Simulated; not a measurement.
## Al3Cu2 and its competing phases

These are results of an electronic-structure code, DFT PBE, scalar-relativistic, plane waves, PAW, not measurements. All cells share a 420 eV cutoff and Γ-centred k meshes spaced about 0.3 Å⁻¹ or finer (0.25 for metals, 2π included). No spin polarisation.

Formation energies are uncorrected and refer to the elements' standard structures at the same level.

All energies are static (0 K, no zero-point motion).

The competitors are the elements and 6 reference phases of this chemical system (from databases or known types: Al2Cu, Al3Cu, Al3Cu2, Al4Cu9, AlCu, AlCu3), relaxed at the same level; other known phases may be missing.

The candidate was reached from: a cell proposed by chemical analogy.

```
Al Cu
1.0
     4.14265    0.00000    0.00000
    -2.07133    3.58764    0.00000
     0.00000    0.00000    5.04027
Al Cu
3 2
Direct
  0.00000 0.00000 0.00000
  0.33333 0.66667 0.35119
  0.66667 0.33333 0.64881
  0.33333 0.66667 0.84018
  0.66667 0.33333 0.15982
```

Q: Into what would it decompose?

A: Its formation energy is -0.162 eV/atom. The lowest competing mixture at this composition is this:

```csv
phase,space group,source,share of atoms,ΔE_f (eV/atom)
AlCu,P-1 (No. 2),Materials Project,0.4000,-0.220
Al2Cu,Fm-3m (No. 225),Materials Project,0.6000,-0.185
```

The mixture lies at -0.199 eV/atom, and the candidate lies 37 meV/atom above it. The same end was reached from a Materials Project cell. Such a margin is small enough for a metastable phase. Phonons aren't part of this comparison.
